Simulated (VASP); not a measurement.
Write the native input for VASP 6.6.1 that does the following.

| Item | Value |
| --- | --- |
| Task | single point |
| Functional | PBE |
| Potentials or basis | VASP PAW PBE potentials, release 64 (Co, Sn_d) |
| Cutoff | 520 eV |
| k mesh | 8 × 8 × 8 |
| Occupations | gaussian, width 0.1 eV |
| Spin | no spin polarisation |
| Dipole correction | no |
| Further INCAR settings | ALGO = Fast; EDIFF = 1e-07; NBANDS = 46 |

The structure of CoSn2 lies in POSCAR:

```
CoSn2
1.0
   -3.1902694322      3.1902694322      2.7410806437
    3.1902694322     -3.1902694322      2.7410806437
    3.1902694322      3.1902694322     -2.7410806437
Co Sn
2 4
Direct
    0.2500000000      0.2500000000      0.0000000000
    0.7500000000      0.7500000000      0.0000000000
    0.6661601448      0.1661601448      0.8323202897
    0.1661601448      0.3338398552      0.5000000000
    0.3338398552      0.8338398552      0.1676797103
    0.8338398552      0.6661601448      0.5000000000
```

These files were run (other wordings do the same):

INCAR

```
ALGO     = Fast           # electronic algorithm
EDIFF    = 1E-7           # SCF threshold, eV
ENCUT    = 520            # plane-wave cutoff, eV
GGA      = PE             # functional
ISIF     = 2              # what is computed and relaxed
ISMEAR   = 0              # smearing method
LASPH    = True           # aspherical terms in the spheres
LCHARG   = False          # write CHGCAR
LREAL    = False          # projectors in reciprocal space
LWAVE    = False          # write WAVECAR
NBANDS   = 46             # bands
NELM     = 100            # most SCF steps
PREC     = Accurate       # precision mode
SIGMA    = 0.1            # smearing width, eV
```

KPOINTS

```
k-points
0
Gamma
  8 8 8
```

Potentials or basis: VASP PAW PBE potentials, release 64 (Co, Sn_d).

Launch:

```sh
$ cat potpaw_PBE.64/Co/POTCAR potpaw_PBE.64/Sn_d/POTCAR > POTCAR
$ mpirun -np 1 vasp_std > vasp.out
```

It gave:

```yaml
Pressure: -0.1 GPa
Largest_force: 0.011 eV/Å
Band_gap_on_the_k_mesh: none (metal or under the smearing width)
```

It took 6.5 min on 1 thread of Intel(R) Xeon(R) Platinum 8259CL CPU @ 2.50GHz (Skylake/Cascade Lake), with other jobs on the host, peak memory 0.4 GiB.
